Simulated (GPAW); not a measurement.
Runs of GPAW 26.7.0 on CsPbCl3. It takes space group Pm-3m (No. 221, cubic). The conventional cell has a = 5.605 Å, b = 5.605 Å, c = 5.605 Å, α = 90.00°, β = 90.00°, γ = 90.00°. Pb (site symmetry m-3m) is surrounded by 6 Cl at 2.80 Å. Cs (site symmetry m-3m) is surrounded by 12 Cl at 3.96 Å. Cl (site symmetry 4/mmm) is surrounded by 2 Pb at 2.80 Å. 

```csv
level,gap on the mesh (eV),pressure (GPa),relaxed volume (Å³/atom)
RPBE+D4,3.14,0.0,37.57
RPBE+D3(BJ),2.67,0.0,31.27
RPBE+D3(BJ)+ATM,(b),0.0,(c)
RPBE,3.24,0.0,(a)
RPBE+D3,3.14,0.0,37.59
```

Alike in all rows: task relaxation of cell and atoms; potentials or basis the program's PAW data sets (release 1.2.1) made for this functional, pw; no spin polarisation; cell relaxed; k mesh 5 × 5 × 5; cutoff (eV) 600; smearing fermi-dirac 0.05 eV.

**Question.** Estimate the missing entries.

**Answer.** (a) 39.89; (b) 2.68; (c) 31.39.

Caveats: the real-space grid changes only in steps as the cell moves; spin-orbit coupling is left out, which as a rule narrows the gap of such compounds by several tenths of an eV; an odd mesh through Γ misses points on the zone boundary, where band edges often lie.

A k mesh can miss the band edges, and the runs leave out spin-orbit coupling on Cs, Pb.

Run times: 5 timed runs behind this (inputs of 5 atoms) needed 1.9 to 2.5 min of wall time each (median 2.3 min), on one thread of Arm Neoverse V2. Of these: RPBE+D3(BJ) cell relaxation, 1.9 min; RPBE+D3 cell relaxation, 2.3 min; RPBE+D4 cell relaxation, 2.4 min; RPBE cell relaxation, 2.5 min. The times give a sense of scale, and aren't a controlled comparison. The hosts were shared, so the times are rough.
